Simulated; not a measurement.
**Debugging a calculation of Nb₂C**

Intended: Nb₂C, PBE, plane waves and PAW. The input:

```yaml
crystal:
  lattice:
    - [3.1483736437, 0.0, 0.0]
    - [-1.5741868219, 2.7265715561, 0.0]
    - [0.0, 0.0, 4.9956079]
  atoms:
    - { symbol: Nb, position: [0.6666666667, 0.3333333333, 0.74864809] }
    - { symbol: Nb, position: [0.3333333333, 0.6666666667, 0.25135191] }
    - { symbol: C, position: [0.0, 0.0, 0.0] }
basis:
  ecutwfc: 420
kpoints:
  mp_grid: { grid: [15, 15, 8] }
hamiltonian:
  xc: pbe
scf:
  occupations: { method: gaussian, width: 0.1 }
  max_iter: 12
  convergence: { dr2_threshold: "1e-19 eV" }
output:
  forces: true
  stress: true
  eigenvalues: true
```

From the log (HF is the Harris–Foulkes energy, dr2 the density residual in eV):

```text
Pseudopotential: Nb, paw, valence charge 13, recommended cutoff 420 eV (normal)
Pseudopotential: C, paw, valence charge 4, recommended cutoff 420 eV (normal)
Crystal: 3 atoms, lattice volume = 42.884 Å³
Basis set: ecut = 420 eV, 833 PW (Γ), exchange–correlation on 48×48×72 points (8 copies of the dense FFT grid, shifted against one another)
Bands: 19, of which v1, the nominal top of the filled ones, is band 15 counted from 1 (14 counted from 0)
Symmetry: 12 space group operations
Space group: P-3m1 (ITA 164), of the structure as read, at distance tolerance 3.5e-5 Å
k-points: 192 of 1800
Initial density: superposition of atomic densities, corrected by the library's trained network
SCF iter   1: HF=-9357.019218 eV  Δρ=6.96e-3  dr2=2.17e-2
SCF iter   2: HF=-9357.015289 eV  Δρ=3.73e-3  dr2=6.94e-3
SCF iter   3: HF=-9357.013800 eV  Δρ=6.34e-4  dr2=3.42e-4
SCF iter   4: HF=-9357.013721 eV  Δρ=1.29e-4  dr2=5.24e-6
   ...
SCF iter  10: HF=-9357.013719 eV  Δρ=1.05e-8  dr2=9.12e-14
SCF iter  11: HF=-9357.013719 eV  Δρ=1.88e-9  dr2=2.06e-15
SCF iter  12: HF=-9357.013719 eV  Δρ=4.19e-10  dr2=7.19e-17
Error: did not converge after 12 iterations: dr2 = 7.19e-17 (threshold 1.00e-19), under the density mixer `msr1`, which `scf.mixing.algorithm: auto` chose by the deck's other keys (type `scf.mixing.algorithm: msr1` to keep it); raise `scf.max_iter`, which need not help a stalled SCF …
```

**Question.** Name the fault and the cure.

**Answer.** The fault is an SCF threshold too tight for the iterations allowed. The residual can't fall so far within the iterations allowed. The cure is the default threshold.

Mended input, as a difference:

```diff
 scf:
-  max_iter: 12
-  convergence: { dr2_threshold: "1e-19 eV" }
```

Result of the mended run: a pressure of -2.58 GPa, a largest force of 0.302 eV/Å, no gap.

Of two timed runs behind this (inputs of 3 atoms; 1 unconverged or failed), the shorter lasted 2.9 s of wall time and the longer 3.1 s, on 2 threads (processor not recorded). The program was a development build.
